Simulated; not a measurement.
A (100) slab of MnPt3 (Pm-3m (No. 221)), 5 planes, outer planes MnPt (top) and MnPt (bottom), with 10 atoms (Mn3Pt7) in a surface cell of A = 15.418 Å², as cut from the bulk:

```yaml
crystal:
  lattice:
    - [3.92662, 0.00000, 0.00000]
    - [0.00000, 3.92662, 0.00000]
    - [0.00000, 0.00000, 22.85325]
  atoms:
    - { symbol: Mn, position: [0.00000, 0.00000, 0.32818] }
    - { symbol: Pt, position: [0.50000, 0.50000, 0.32818] }
    - { symbol: Pt, position: [0.00000, 0.50000, 0.41409] }
    - { symbol: Pt, position: [0.50000, 0.00000, 0.41409] }
    - { symbol: Mn, position: [0.00000, 0.00000, 0.50000] }
    - { symbol: Pt, position: [0.50000, 0.50000, 0.50000] }
    - { symbol: Pt, position: [0.00000, 0.50000, 0.58591] }
    - { symbol: Pt, position: [0.50000, 0.00000, 0.58591] }
    - { symbol: Mn, position: [0.00000, 0.00000, 0.67182] }
    - { symbol: Pt, position: [0.50000, 0.50000, 0.67182] }
```

These are results of DFT PBE, scalar-relativistic, plane waves, PAW, not measurements. Settings: cutoff 420 eV, Γ-centred mesh 9×9×1 on the computed 10-atom cell, Gaussian smearing of 0.10 eV; collinear spin from starting moments 4.17 0.16 0.16 0.16 4.17 0.16 0.16 0.16 4.17 0.16 μB.

The relaxed slab holds 2.33 formula units of MnPt₃ and 0.67 further Mn. Against those formula units in the bulk and the further Mn in its standard state it lies 3.618 eV higher. The formation energy of MnPt₃ from the standard states is -1.354 eV a formula unit (uncorrected, no zero-point or thermal terms).

(1) Over what range can the chemical potential of Mn vary, and what is the surface energy at both ends?

(2) How does its energy depend on growth conditions?

Only parallel moments were tried here.

Results:

(1) In contact with the bulk, μ(Mn) + 3μ(Pt) is fixed. With Δμ counted from the standard states, Δμ(Mn) ≤ 0 keeps elemental Mn from forming, and Δμ(Pt) ≤ 0 requires Δμ(Mn) ≥ ΔH = -1.354 eV. Other compounds of Mn and Pt can narrow this range. Then γ, the mean of both faces, = [3.618 eV − 0.67·Δμ(Mn)]/(2A). At the Mn-rich end (Δμ = 0): 3.618/(2 × 15.418) × 16.02 = 1.88 J/m². At the Mn-poor end: (3.618 + 0.903)/(2 × 15.418) × 16.02 = 2.35 J/m².

(2) It carries an excess of Mn, so its energy falls by 0.35 J/m² for each eV that μ(Mn) rises: Mn-rich conditions lower it; whether it appears depends on the other terminations.

The MnPt-terminated surface costs energy across the whole allowed range, from 1.88 J/m² at the Mn-rich end to 2.35 J/m² at the Mn-poor end. The cost itself comes from broken metal-metal bonds: in the ordered fcc-type structure each Mn has only Pt as nearest neighbours, and a (100) cut removes a third of them from the outermost Mn. The dependence on growth conditions is a matter of composition. The strongly exothermic mixing, which probably reflects Mn-Pt d hybridisation with some charge transfer towards the more electronegative Pt, makes the excess Mn expensive to supply when the reservoir is Pt-rich.

A pure Pt termination, the other bulk-like (100) cut, would have the opposite slope with the same magnitude. The sum of the two surface energies is therefore independent of chemical potential, and Pt-rich conditions shift the balance towards the Pt face, though where the two cross, if they do within the range, remains open. The values apply to the clean surface; adsorbed oxygen could favour exposed Mn, because Mn binds it much more strongly than Pt does.

Time and hardware: 6 of the runs behind this took 4.2 s to 3.4 min of wall time each (median 85 s), on 1 to 10 threads of various Arm Neoverse and Intel Xeon processors (where recorded). Of these: PBE single point (2 runs, 4 to 10 atoms), 6.7 to 74 s each on 2 threads; PBE cell relaxation (4 atoms), 3 min on one thread; PBE relaxation (10 atoms), 3.4 min on 2 threads. Launch command of the longest: `dft run input.yaml --threads 2 --pin off --max-ram 5120MiB --backend cpu --events-out ev --progress --plain --runs-dir out`. Each time covers all that its run computed. Some hosts were shared with other jobs. The program was a development build.
